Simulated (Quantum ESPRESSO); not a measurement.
## TaRu under changes of volume

One of the cells (15.794 Å³/atom); the others are scaled copies at fixed shape and fractional positions:

```
Ta Ru
1.0
     3.05300    0.00000    0.00000
     0.00000    3.05300    0.00000
     0.00000    0.00000    3.38900
Ta Ru
1 1
Direct
  0.50000 0.50000 0.50000
  0.00000 0.00000 0.00000
```

| Quantity | Value |
| --- | --- |
| Program | Quantum ESPRESSO 7.5 |
| Functional | PBE |
| Potentials or basis | SSSP 1.3 efficiency PBE |
| Cutoff | 816 eV |
| Density cutoff | 5987 eV |
| k mesh | 9 × 9 × 8 |
| Occupations | fermi-dirac, width 0.05 eV |
| Spin | no spin polarisation |

```tsv
volume (Å³/atom)	energy over the lowest point (meV/atom)	pressure (GPa)
14.846	70.67	21.6
15.162	34.85	14.7
15.478	?	?
15.794	0.75	2.9
16.110	0.00	-2.2
16.426	8.70	-6.7
16.742	25.93	-10.8
```

Question: What does the run at 15.478 Å³/atom give?

Answer: Energy over the lowest point 11.98 meV/atom; pressure 8.5 GPa.

Worked out: A Birch-Murnaghan fit of order 3 (a polynomial in V^(-2/3)) to the other rows has its minimum at 15.97 Å³/atom with B0 = V·E''(V) = 253 GPa and B' = 4.3 at fixed shape and positions, which overstates the stiffness. It gives 11.98 meV/atom at 15.478 Å³/atom, against the run's 11.98, and -dE/dV = 8.5 GPa, against 8.5.

Energies are extrapolated to zero smearing.

Time and hardware: 7 timed runs behind this (PBE single point; inputs of 2 atoms) needed 33 to 43 s of wall time each (median 34 s), on one thread of Arm Neoverse V2. Launch command: `OMP_NUM_THREADS=1 pw.x -in pw.in > pw.out`. The hosts were shared, so the times are rough.
